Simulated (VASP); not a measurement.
Crystal: CuO.

```
Cu O
1.0
     0.00000    2.11656    2.11656
     2.11656    0.00000    2.11656
     2.11656    2.11656    0.00000
Cu O
1 1
Cartesian
  1.9814 1.9843 0.1219
  2.2518 2.2488 1.9946
```

The cell comes from a database or a generator and needn't be the stable form of this composition.

| Quantity | Value |
| --- | --- |
| Program | VASP 6.6.1 |
| Task | relaxation of cell and atoms |
| Functional | PBEsol |
| Potentials or basis | VASP PAW PBE potentials, release 64 (Cu, O) |
| Cutoff | 600 eV |
| k mesh | 11 × 11 × 11 |
| Occupations | fermi-dirac, width 0.05 eV |
| Spin | no spin polarisation |

At the start: pressure 10.1 GPa; volume 9.48 Å³/atom.

How do energy, volume and symmetry change on relaxing?

Over 18 steps the energy falls by 200.0 meV/atom and the volume is 9.11 Å³/atom (-3.9 %); space group Fm-3m (No. 225, to 0.05 Å).

The path:
| step | energy change (eV) | largest force (eV/Å) | pressure (GPa) | volume (Å³) |
| --- | --- | --- | --- | --- |
| 1 | 0.0000 | 0.8607 | 10.13 | 18.96 |
| 2 | -0.0582 | 0.6048 | -10.35 | 20.65 |
| 3 | -0.0668 | 0.6595 | -5.50 | 20.15 |
| 4 | -0.1548 | 0.9074 | -7.39 | 19.84 |
| 5 | -0.3407 | 0.2808 | -7.63 | 18.98 |
| 6 | -0.3439 | 0.1425 | -4.95 | 18.67 |
| 7 | -0.3477 | 0.0637 | -6.29 | 18.81 |
| 8 | -0.3239 | 0.3915 | 15.01 | 17.13 |
| 9 | -0.3682 | 0.0913 | 1.05 | 18.09 |
| 10 | -0.3867 | 0.0555 | 0.74 | 18.16 |
| 11 | -0.3998 | 0.0335 | -0.16 | 18.24 |
| 12 | -0.3999 | 0.0244 | -0.19 | 18.24 |
| 13 | -0.4000 | 0.0012 | 0.47 | 18.19 |
| 14 | -0.4000 | 0.0062 | 0.18 | 18.20 |
| 15 | -0.4000 | 0.0039 | 0.39 | 18.20 |
| 16 | -0.4001 | 0.0106 | 0.10 | 18.21 |
| 17 | -0.4001 | 0.0141 | 0.11 | 18.21 |
| 18 | -0.4001 | 0.0062 | 0.02 | 18.23 |

Final structure:
```
Cu O
1.0
    -0.00006    2.08782    2.08501
     2.09127    0.00003    2.08495
     2.09207    2.08916   -0.00209
Cu O
1 1
Direct
  0.99996 0.99998 0.00021
  0.50004 0.50002 0.49979
```

Caveat: the PAW data sets were made with another functional, which shifts forces and pressure a little; an odd number of electrons without spin polarisation forces a metal; a magnetic or distorted state may lie lower; the run has no spin polarisation.

Cost: the PBEsol cell relaxation behind this (2 atoms in its input) needed 22 min (wall time) on one MPI rank of Intel Xeon 6975P-C (Granite Rapids). Command: `mpirun -np 1 vasp_std > vasp.out`. The host was shared with other jobs, which can slow a run.
